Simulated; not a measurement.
Au under changes of volume

One of the cells (17.651 Å³/atom); the others are scaled copies at fixed shape and fractional positions:

```
CELL_PARAMETERS angstrom
1.41131 -2.55593 0.00000
1.41131 2.55593 0.00000
0.00000 0.00000 4.89317
ATOMIC_POSITIONS crystal
Au 0.33467 0.66533 0.25000
Au 0.66533 0.33467 0.75000
```

This isn't the form of Au at room conditions, which is fcc.

| Item | Value |
| --- | --- |
| Program | unnamed code |
| Functional | r2SCAN |
| Potentials or basis | all-electron LAPW, scalar-relativistic |
| Cutoff | 261 eV (chosen from the basis error) |
| Basis error allowed | 0.001 eV/atom |
| k mesh | 11 × 11 × 6 |
| Occupations | fermi-dirac, width 0.05 eV |
| Spin | no spin polarisation |

| volume (Å³/atom) | energy over the lowest point (meV/atom) | pressure (GPa) | largest force (eV/Å) |
| --- | --- | --- | --- |
| 16.592 | 31.85 | 10.7 | 0.040 |
| 16.945 | 12.93 | 6.5 | 0.031 |
| 17.298 | 2.69 | 2.9 | 0.022 |
| 17.651 | 0.00 | -0.4 | 0.013 |
| 18.004 | ? | ? | ? |
| 18.357 | 13.61 | -5.6 | 0.001 |
| 18.710 | 28.34 | -7.7 | 0.004 |

What does the run at 18.004 Å³/atom give?

Energy over the lowest point 3.92 meV/atom; pressure -3.2 GPa; largest force 0.006 eV/Å.

Worked out: A Birch-Murnaghan fit of order 3 (a polynomial in V^(-2/3)) to the other rows has its minimum at 17.61 Å³/atom with B0 = V·E''(V) = 152 GPa and B' = 5.8 at fixed shape and positions, which overstates the stiffness. It gives 3.92 meV/atom at 18.004 Å³/atom, against the run's 3.92, and -dE/dV = -3.1 GPa, against -3.2.

Energies are extrapolated to zero smearing.

Run times: 7 timed runs behind this (r2SCAN single point; inputs of 2 atoms) took 2 min of wall time each, on one thread of Arm Neoverse N1. Launch command: `dft run input.yaml --threads 1 --pin off --max-ram 3072MiB --backend cpu --events-out ev --progress --plain --runs-dir out`. The hosts were shared, and the program was a development build.
